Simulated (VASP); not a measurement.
# Nb4N3 (P1) in VASP: convergence with ENCUT

Aim: find how far ENCUT must go before the results for Nb4N3 settle, at PBE. This setting moves, with any that are tied to it; all else stays.

All numbers are computed with VASP 6.6.1; they aren't measurements. Logs are shortened: lines on timing, memory, paths and dates and some standing lists are left out, and cuts for length are marked.

### 1 The cell of the first run

The typed cell holds 7 atoms: a = 5.365 Å, b = 5.365 Å, c = 5.365 Å, α = 131.24°, β = 131.24°, γ = 71.43°.

The cell comes from a database or a generator and needn't be the stable form of this composition.

The cell isn't the ideal one: atoms moved at random, drawn with an rms of 0.02 Å.

### 2 With ENCUT 200 eV

File INCAR:

```
PREC = Accurate
ENCUT = 200
EDIFF = 1E-6
ISMEAR = 0
SIGMA = 0.02
LREAL = False
LASPH = True
NELM = 80
ALGO = Fast
ISIF = 2
LWAVE = False
LCHARG = False
GGA = PE
NBANDS = 42
```

File KPOINTS:

```
regular mesh
0
Gamma
  7 7 7
```

File POSCAR:

```
Nb4N3
1.0
   -2.2146050000      2.2146050000      4.3559040000
    2.2146050000     -2.2146050000      4.3559040000
    2.2146050000      2.2146050000     -4.3559040000
Nb N
4 3
Direct
    0.5042180000      0.0087180000      0.5060230000
    0.2527170000      0.2518990000     -0.0004270000
    0.7410650000      0.7485870000     -0.0024790000
    0.0027460000      0.5020120000      0.5056060000
   -0.0022490000     -0.0022870000     -0.0013600000
    0.7523600000      0.2484230000      0.4988090000
    0.2532430000      0.7540700000      0.5057240000
```

Potentials or basis: VASP PAW PBE potentials, release 64 (Nb_sv, N).

Started as:

```
cat potpaw_PBE.64/Nb_sv/POTCAR potpaw_PBE.64/N/POTCAR > POTCAR
mpirun -np 1 vasp_std > vasp.out
```

Run time: 5.3 min. Hardware: 1 thread of AMD EPYC 9R45 (Zen 5), shared host; peak memory 0.2 GiB.

What came out:

```yaml
Free_energy: -74.1236 eV
Largest_force: 1.099 eV/Å
Band_gap_on_the_k_mesh: none (metal or under the smearing width)
```

### 3 With ENCUT 250 eV

INCAR, as its differences from that of step 2:

```diff
@@ -1,3 +1,3 @@
 PREC = Accurate
-ENCUT = 200
+ENCUT = 250
 EDIFF = 1E-6
```

KPOINTS is that of step 2.

POSCAR is that of step 2.

Potentials or basis: VASP PAW PBE potentials, release 64 (Nb_sv, N).

Started as:

```
cat potpaw_PBE.64/Nb_sv/POTCAR potpaw_PBE.64/N/POTCAR > POTCAR
mpirun -np 1 vasp_std > vasp.out
```

It took 7.6 min on 1 thread of AMD EPYC 9R45 (Zen 5), shared host; peak memory 0.24 GiB.

Results:

```yaml
Free_energy: -72.8688 eV
Largest_force: 0.358 eV/Å
Band_gap_on_the_k_mesh: none (metal or under the smearing width)
```

### 4 With ENCUT 300 eV

INCAR, as its differences from that of step 3:

```diff
@@ -1,3 +1,3 @@
 PREC = Accurate
-ENCUT = 250
+ENCUT = 300
 EDIFF = 1E-6
```

KPOINTS is that of step 3.

POSCAR is that of step 3.

Potentials or basis: VASP PAW PBE potentials, release 64 (Nb_sv, N).

Started as:

```
cat potpaw_PBE.64/Nb_sv/POTCAR potpaw_PBE.64/N/POTCAR > POTCAR
mpirun -np 1 vasp_std > vasp.out
```

OUTCAR:

```text
PREC = Accurate
   ENCUT = 300
   EDIFF = 1E-6
   ISMEAR = 0
   LREAL = False
   LASPH = True
   NELM = 80
   ISIF = 2
   GGA = PE

 Found    172 irreducible k-points:

 Following reciprocal coordinates:
            Coordinates               Weight
  0.000000  0.000000  0.000000      1.000000
  0.142857 -0.000000  0.000000      2.000000
 -0.000000  0.142857  0.000000      2.000000
 -0.000000  0.142857 -0.142857      2.000000
  0.142857 -0.000000 -0.142857      2.000000
  0.285714  0.000000  0.000000      2.000000
   k-points           NKPTS =    172   k-points in BZ     NKDIM =    172   number of bands    NBANDS=     42
   number of dos      NEDOS =    301   number of ions     NIONS =      7
   total plane-waves  NPLWV =  27000
   dimension x,y,z NGX =    30 NGY =   30 NGZ =   30
   dimension x,y,z NGXF=    60 NGYF=   60 NGZF=   60
   ions per type =               4   3
   NGX,Y,Z   is equivalent  to a cutoff of   9.30,  9.30,  9.30 a.u.
   NGXF,Y,Z  is equivalent  to a cutoff of  18.59, 18.59, 18.59 a.u.
 SYSTEM =  unknown system
   PREC   = accura    normal or accurate (medium, high low for compatibility)
   ISTART =      0    job   : 0-new  1-cont  2-samecut
   ICHARG =      2    charge: 1-file 2-atom 10-const
   ISPIN  =      1    spin polarized calculation?
   LNONCOLLINEAR =      F non collinear calculations
   LSORBIT =      F    spin-orbit coupling
   LASPH  =      T    aspherical Exc in radial PAW
   ENCUT  =  300.0 eV  22.05 Ry    4.70 a.u.   7.58  7.58  7.58*2*pi/ulx,y,z
   NELM   =     80;   NELMIN=  2; NELMDL= -5     # of ELM steps
   EDIFF  = 0.1E-05   stopping-criterion for ELM
   LREAL  =      F    real-space projection
   EDIFFG = 0.1E-04   stopping-criterion for IOM
   NSW    =      0    number of steps for IOM
[... 41 lines left out ...]
  ---------------------------------------------------
  free energy    TOTEN  =       -72.95711390 eV

  energy without entropy =      -72.95628845  energy(sigma->0) =      -72.95670117

 E-fermi :  12.4530     XC(G=0): -12.9300

 val. band max:       12.4528810176   @ k =   0.0000   0.2857   0.0000
 cond. band min:      12.4534012827   @ k =  -0.2857  -0.2857   0.2857
 fundamental gap:      0.0005202650
 Fermi energy:        12.4529600706

 k-point     1 :       0.0000    0.0000    0.0000
  band No.  band energies     occupation
      1     -43.4626      2.00000
      2     -43.3651      2.00000
      3     -42.9143      2.00000
      4     -42.8522      2.00000
      5     -19.8464      2.00000
      6     -19.8453      2.00000
[... 259 lines left out ...]
     41      15.2875      0.00000
     42      15.4661      0.00000

 [... further k-points ...]

------------------------ aborting loop because EDIFF is reached ----------------------------------------

  FORCE on cell =-STRESS in cart. coord.  units (eV):
  Direction    XX          YY          ZZ          XY          YZ          ZX
  --------------------------------------------------------------------------------------
  -------------------------------------------------------------------------------------
  Total      -10.9199561    -10.9242947    -11.2882100     -0.0094356      0.0149201      0.0025100
  in kB     -204.7390245   -204.8203702   -211.6434433     -0.1769093      0.2797381      0.0470608
  external PRESSURE =    -207.0676127 kB  Pullay stress =       0.0000000 kB

 VOLUME and BASIS-vectors are now :
 -----------------------------------------------------------------------------
  energy-cutoff  :      300.00
  volume of cell :       85.45
      direct lattice vectors                 reciprocal lattice vectors
    -2.214605000  2.214605000  4.355904000     0.000000000  0.225773896  0.114786735
     2.214605000 -2.214605000  4.355904000     0.225773896  0.000000000  0.114786735
     2.214605000  2.214605000 -4.355904000     0.225773896  0.225773896  0.000000000

 POSITION                                       TOTAL-FORCE (eV/Angst)
 -----------------------------------------------------------------------------------
      0.02330      2.21798      0.03011        -0.107763     -0.062733     -0.346618
      2.21185      2.21547     -2.15599         0.213071      0.015133      0.054155
      2.22577      2.19246      2.14368        -0.203908      0.384063     -0.142874
      2.22539      0.01404     -0.00369        -0.093270     -0.083414      0.122935
      2.21151      2.21168      4.34207         0.096838      0.055749      0.168414
     -0.01136      2.22069      2.18655         0.255184     -0.037963      0.061799
      2.22911      0.01084      2.18487        -0.160153     -0.270835      0.082190
 -----------------------------------------------------------------------------------
    total drift:                               -0.000049     -0.000323      0.000037

  FREE ENERGIE OF THE ION-ELECTRON SYSTEM (eV)
  ---------------------------------------------------
  free  energy   TOTEN  =       -72.9571138961 eV

  energy  without entropy=      -72.9562884454  energy(sigma->0) =      -72.95670117
```

Wall time 9.6 min (1 thread of AMD EPYC 9R45 (Zen 5), shared host); peak memory 0.28 GiB.

What came out:

```yaml
Free_energy: -72.9571 eV
Largest_force: 0.458 eV/Å
Band_gap_on_the_k_mesh: none (metal or under the smearing width)
```

### 5 With ENCUT 350 eV

INCAR, as its differences from that of step 4:

```diff
@@ -1,3 +1,3 @@
 PREC = Accurate
-ENCUT = 300
+ENCUT = 350
 EDIFF = 1E-6
```

KPOINTS is that of step 4.

POSCAR is that of step 4.

Started as:

```
cat potpaw_PBE.64/Nb_sv/POTCAR potpaw_PBE.64/N/POTCAR > POTCAR
mpirun -np 1 vasp_std > vasp.out
```

It took 15 min on 1 thread of AMD EPYC 9R45 (Zen 5), shared host.

The calculation hadn't finished when its time ran out.

### 6 With ENCUT 400 eV

INCAR, as its differences from that of step 5:

```diff
@@ -1,3 +1,3 @@
 PREC = Accurate
-ENCUT = 350
+ENCUT = 400
 EDIFF = 1E-6
```

KPOINTS is that of step 5.

POSCAR is that of step 5.

Potentials or basis: VASP PAW PBE potentials, release 64 (Nb_sv, N).

Started as:

```
cat potpaw_PBE.64/Nb_sv/POTCAR potpaw_PBE.64/N/POTCAR > POTCAR
mpirun -np 1 vasp_std > vasp.out
```

It took 16 min on 1 thread of AMD EPYC 9R45 (Zen 5), shared host.

The run was cut off at its time limit.

### 7 With ENCUT 450 eV

INCAR, as its differences from that of step 6:

```diff
@@ -1,3 +1,3 @@
 PREC = Accurate
-ENCUT = 400
+ENCUT = 450
 EDIFF = 1E-6
```

KPOINTS is that of step 6.

POSCAR is that of step 6.

Started as:

```
cat potpaw_PBE.64/Nb_sv/POTCAR potpaw_PBE.64/N/POTCAR > POTCAR
mpirun -np 1 vasp_std > vasp.out
```

Wall time 15 min (1 thread of AMD EPYC 9R45 (Zen 5), shared host).

The calculation hadn't finished when its time ran out.

### 8 With ENCUT 500 eV

INCAR, as its differences from that of step 7:

```diff
@@ -1,3 +1,3 @@
 PREC = Accurate
-ENCUT = 450
+ENCUT = 500
 EDIFF = 1E-6
```

KPOINTS is that of step 7.

POSCAR is that of step 7.

Started as:

```
cat potpaw_PBE.64/Nb_sv/POTCAR potpaw_PBE.64/N/POTCAR > POTCAR
mpirun -np 1 vasp_std > vasp.out
```

Run time: 16 min. Hardware: 1 thread of AMD EPYC 9R45 (Zen 5), shared host.

The run was cut off at its time limit.

### 9 With ENCUT 600 eV

INCAR, as its differences from that of step 8:

```diff
@@ -1,3 +1,3 @@
 PREC = Accurate
-ENCUT = 500
+ENCUT = 600
 EDIFF = 1E-6
```

KPOINTS is that of step 8.

POSCAR is that of step 8.

Potentials or basis: VASP PAW PBE potentials, release 64 (Nb_sv, N).

Started as:

```
cat potpaw_PBE.64/Nb_sv/POTCAR potpaw_PBE.64/N/POTCAR > POTCAR
mpirun -np 1 vasp_std > vasp.out
```

Run time: 16 min. Hardware: 1 thread of AMD EPYC 9R45 (Zen 5), shared host.

The calculation hadn't finished when its time ran out.

### 10 Result

| ENCUT | energy less the tightest run, at zero smearing (meV/atom) | largest force (eV/Å) | SCF cycles | CPU time (s) | peak memory (GiB) |
| --- | --- | --- | --- | --- | --- |
| 200 eV | -166.66 | 1.099 | 23 | 320 | 0.2 |
| 250 eV | 12.62 | 0.358 | 30 | 450 | 0.24 |
| 300 eV | 0.00 | 0.458 | 31 | 580 | 0.28 |
| 350 eV | timed out after 920 s | - | - | - | - |
| 400 eV | timed out after 940 s | - | - | - | - |
| 450 eV | timed out after 930 s | - | - | - | - |
| 500 eV | timed out after 940 s | - | - | - | - |
| 600 eV | timed out after 960 s | - | - | - | - |

Not settled before the last step: the energy (to 1 meV/atom), the largest force (to 0.005 eV/Å). The tightest run that finished is the yardstick and may itself not be fully converged.

Caveats: the cutoff lies under the usual one of these potentials, so the numbers hold a large basis-set error.
